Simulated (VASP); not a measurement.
TiPd:

```
Pd Ti
1.0
     2.81471    0.00000    0.00000
     0.00000    2.81471    0.00000
     0.00000    0.00000    3.86576
Pd Ti
1 1
Direct
  0.50000 0.50000 0.50000
  0.00000 0.00000 0.00000
```

The cell comes from a database or a generator and needn't be the stable form of this composition.

| Quantity | Value |
| --- | --- |
| Program | VASP 6.6.1 |
| Task | relaxation of cell and atoms |
| Functional | AM05 |
| Potentials or basis | VASP PAW PBE potentials, release 64 (Pd, Ti_sv) |
| Cutoff | 600 eV |
| k mesh | 9 × 9 × 7 |
| Occupations | fermi-dirac, width 0.05 eV |
| Spin | no spin polarisation |

At the start: pressure -4.4 GPa; volume 15.31 Å³/atom.

**Question.** How do energy, volume and symmetry change on relaxing?

**Answer.** Over 11 steps the energy falls by 5.9 meV/atom and the volume is 14.91 Å³/atom (-2.7 %); space group P4/mmm (No. 123, to 0.05 Å).

Step by step:
| step | energy change (eV) | largest force (eV/Å) | pressure (GPa) | volume (Å³) |
| --- | --- | --- | --- | --- |
| 1 | 0.0000 | 0.0000 | -4.44 | 30.63 |
| 2 | 0.0088 | 0.0000 | 6.63 | 28.78 |
| 3 | -0.0118 | 0.0000 | -0.02 | 29.81 |
| 4 | -0.0118 | 0.0000 | 0.07 | 29.80 |
| 5 | -0.0118 | 0.0000 | -0.06 | 29.82 |
| 6 | -0.0118 | 0.0000 | -0.07 | 29.82 |
| 7 | -0.0118 | 0.0000 | -0.04 | 29.82 |
| 8 | -0.0118 | 0.0000 | -0.04 | 29.82 |
| 9 | -0.0118 | 0.0000 | -0.03 | 29.82 |
| 10 | -0.0118 | 0.0000 | -0.05 | 29.82 |
| 11 | -0.0118 | 0.0000 | -0.01 | 29.81 |

Final structure:
```xyz
2
Lattice="2.7924 0.0000 0.0000 0.0000 2.7924 0.0000 0.0000 0.0000 3.8233" Properties=species:S:1:pos:R:3 pbc="T T T"
Pd    1.3962    1.3962    1.9116
Ti    0.0000    2.7924    3.8233
```

Caveat: the PAW data sets were made with another functional, which shifts forces and pressure a little.

Cost: the AM05 cell relaxation behind this (2 atoms in its input) needed 77 s of wall time on one MPI rank of Intel Xeon 6975P-C (Granite Rapids). Command: `mpirun -np 1 vasp_std > vasp.out`. The host was shared, so the time is rough.
